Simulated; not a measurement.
## A run on P2S3 with boron replacing P

```yaml
crystal:
  lattice:
    - [-0.1098725316, 10.80100402, 7.0551478468]
    - [6.6649796294, 0.0, 7.0551478468]
    - [6.774852161, 10.80100402, 0.0]
  atoms:
    - { symbol: B, position: [0.045288685, 0.685448215, 0.068403715] }
    - { symbol: P, position: [0.545288685, 0.185448215, 0.568403715] }
    - { symbol: P, position: [0.318403715, 0.950859385, 0.295288685] }
    - { symbol: P, position: [0.818403715, 0.450859385, 0.795288685] }
    - { symbol: P, position: [0.454711315, 0.814551785, 0.431596285] }
    - { symbol: P, position: [0.954711315, 0.314551785, 0.931596285] }
    - { symbol: P, position: [0.181596285, 0.549140615, 0.204711315] }
    - { symbol: P, position: [0.681596285, 0.049140615, 0.704711315] }
    - { symbol: P, position: [0.97407465, 0.51579965, 0.27592535] }
    - { symbol: P, position: [0.47407465, 0.01579965, 0.77592535] }
    - { symbol: P, position: [0.52592535, 0.98420035, 0.22407465] }
    - { symbol: P, position: [0.02592535, 0.48420035, 0.72407465] }
    - { symbol: P, position: [0.26522472, 0.34594188, 0.98477528] }
    - { symbol: P, position: [0.76522472, 0.84594188, 0.48477528] }
    - { symbol: P, position: [0.23477528, 0.15405812, 0.51522472] }
    - { symbol: P, position: [0.73477528, 0.65405812, 0.01522472] }
    - { symbol: S, position: [0.19837227, 0.54872967, 0.34290253] }
    - { symbol: S, position: [0.69837227, 0.04872967, 0.84290253] }
    - { symbol: S, position: [0.09290253, 0.15999553, 0.94837227] }
    - { symbol: S, position: [0.59290253, 0.65999553, 0.44837227] }
    - { symbol: S, position: [0.30162773, 0.95127033, 0.15709747] }
    - { symbol: S, position: [0.80162773, 0.45127033, 0.65709747] }
    - { symbol: S, position: [0.40709747, 0.34000447, 0.55162773] }
    - { symbol: S, position: [0.90709747, 0.84000447, 0.05162773] }
    - { symbol: S, position: [0.2005926, 0.55220706, 0.89227265] }
    - { symbol: S, position: [0.7005926, 0.05220706, 0.39227265] }
    - { symbol: S, position: [0.14227265, 0.10492769, 0.4505926] }
    - { symbol: S, position: [0.64227265, 0.60492769, 0.9505926] }
    - { symbol: S, position: [0.2994074, 0.94779294, 0.60772735] }
    - { symbol: S, position: [0.7994074, 0.44779294, 0.10772735] }
    - { symbol: S, position: [0.35772735, 0.39507231, 0.0494074] }
    - { symbol: S, position: [0.85772735, 0.89507231, 0.5494074] }
    - { symbol: S, position: [0.16400071, 0.76489024, 0.08599929] }
    - { symbol: S, position: [0.66400071, 0.26489024, 0.58599929] }
    - { symbol: S, position: [0.33599929, 0.73510976, 0.41400071] }
    - { symbol: S, position: [0.83599929, 0.23510976, 0.91400071] }
    - { symbol: S, position: [0.049165815, 0.316345835, 0.200834185] }
    - { symbol: S, position: [0.549165815, 0.816345835, 0.700834185] }
    - { symbol: S, position: [0.450834185, 0.183654165, 0.299165815] }
    - { symbol: S, position: [0.950834185, 0.683654165, 0.799165815] }
kpoints:
  mp_grid: { grid: [2, 2, 2], kspacing: 0.3 }
scf:
  occupations: { method: fermi_dirac, width: 0.01 }
  max_iter: 60
hamiltonian:
  xc: pbe
  pseudopotentials: { kind: paw }
output:
  forces: true
  stress: true
  populations: true
  efg:
    quadrupole_moments_barn: { B: 0.04059, S: -0.0694 }
    contact_densities: true
```

```sh
dft run input.yaml --threads 4 --pin off --max-ram 8192MiB --backend cpu --events-out ev --progress --plain --runs-dir out
```

Question: Does this calculation finish, and if not, why?

Answer: The program refused the input. The input holds both a mesh and a spacing. The program says:

```
Error: invalid value for `kpoints.mp_grid.kspacing`: mutually exclusive with `grid` — set one or the other
```

Against a sound input the change was `kpoints.mp_grid.kspacing`: not typed → 0.3; `scf.max_iter`: not typed → 60.

With the sound settings the run converges and gives V_zz (10²¹ V/m²) B -1.01 (η 0.37), P2 -5.36 (η 0.45), P3 -5.46 (η 0.46), P4 -5.45 (η 0.46), P5 -5.39 (η 0.45), P6 -5.39 (η 0.46), among others; a site carries the number of its first atom in the input. The run isn't spin-polarised, and a state with spin may lie lower. The defect repeats with the cell of 40 atoms, so it feels its images: sites between two images don't show the values beside a lone defect, and zeros or small values of η there can come from the images' arrangement. P and S carry a gradient in the pure host already, so the values there aren't the defect's effect alone. The defect cell has no gap above 0.1 eV on its mesh, so the values can hang on the smearing and the k-mesh. The neighbours have not yet relaxed around the defect (largest force 2.6 eV/Å), so a real crystal will differ.
